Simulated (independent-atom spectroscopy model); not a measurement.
# Core-loss edges of CaH₄Se₂O₇

Material: CaH₄Se₂O₇, density 3.054 g/cm³ (from a DFT-relaxed cell). Simulated for a thin specimen: atoms × partial cross section (first Born approximation, Dirac-Hartree-Slater continuum), single scattering, no white lines or giant resonances. Listed are K, p, d and f edges from 35 to 3200 eV; where a pair is split by more than 0.35 of the window only the lower edge is given, and overlap of windows is ignored.

Conditions: 200 keV beam, collection semi-angle 10 mrad, window 50 eV.

```
edge (eV)  assignment  relative intensity  cross section (b)
       55     Se M4,5               100.0              61300
      161     Se M2,3                 6.9               4260
      346     Ca L2,3                 5.4               6670
      532         O K                 4.3                755
     1434       Se L3                0.20                124
```

No peak is listed for H: its lines are not excited, lie outside the range or fall under the cut.
